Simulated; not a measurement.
Crystal: NbRh.

```
CELL_PARAMETERS angstrom
4.51000 0.00000 0.00000
0.00000 2.81300 0.00000
0.00000 0.00000 4.80800
ATOMIC_POSITIONS crystal
Rh 0.75000 0.50000 0.32800
Rh 0.25000 0.50000 0.67200
Nb 0.75000 0.00000 0.81800
Nb 0.25000 0.00000 0.18200
```

| Quantity | Value |
| --- | --- |
| Program | unnamed code |
| Task | relaxation of cell and atoms |
| Functional | PBEsol |
| Potentials or basis | built-in PAW |
| Cutoff | 420 eV (not typed: the program's choice for these potentials) |
| k mesh | 6 × 9 × 6 |
| Occupations | fermi-dirac, width 0.05 eV |
| Spin | no spin polarisation |

At the start: volume 15.25 Å³/atom.

Problem. How do energy, volume and symmetry change on relaxing?

Solution. It ends after 7 steps and the volume is 15.40 Å³/atom (+1.0 %); space group Pmma (No. 51, to 0.05 Å).

Step by step:
| step | energy change (eV) | largest force (eV/Å) | volume (Å³) |
| --- | --- | --- | --- |
| 1 | 0.0000 | 0.6575 | 61.00 |
| 2 | -0.0141 | 0.4907 | 62.36 |
| 3 | -0.0825 | 0.0367 | 61.68 |
| 4 | -0.0829 | 0.0067 | 61.59 |
| 5 | -0.0829 | 0.0056 | 61.61 |
| 6 | -0.0829 | 0.0017 | 61.60 |
| 7 | -0.0832 | 0.0017 | 61.60 |

Final structure:
```cif
data_structure
_symmetry_space_group_name_H-M 'P 1'
_symmetry_Int_Tables_number 1
_cell_length_a 4.5256
_cell_length_b 2.7955
_cell_length_c 4.8689
_cell_angle_alpha 90.000
_cell_angle_beta 90.000
_cell_angle_gamma 90.000
_cell_volume 61.60
loop_
_atom_site_label
_atom_site_type_symbol
_atom_site_fract_x
_atom_site_fract_y
_atom_site_fract_z
_atom_site_occupancy
Rh1 Rh 0.75000 0.50000 0.31421 1
Rh2 Rh 0.25000 0.50000 0.68579 1
Nb1 Nb 0.75000 0.00000 0.80509 1
Nb2 Nb 0.25000 0.00000 0.19491 1
```

Caveat: the plane-wave basis is chosen anew once the cell has moved, so the energies of steps on either side of that aren't comparable; the PAW data sets come from PBE, with cores solved anew for the run's functional, which leaves a small shift of forces and pressure.

Timing: the PBEsol cell relaxation behind this (4 atoms in its input) took 43 s of wall time on 2 threads of Intel Xeon Platinum 8488C (Sapphire Rapids), with a peak memory of 0.52 GiB. Launch command: `dft run input.yaml --threads 2 --pin off --max-ram 5632MiB --backend cpu --events-out ev --progress --plain --runs-dir out`. The host was shared, so the time is rough. The program was a development build.
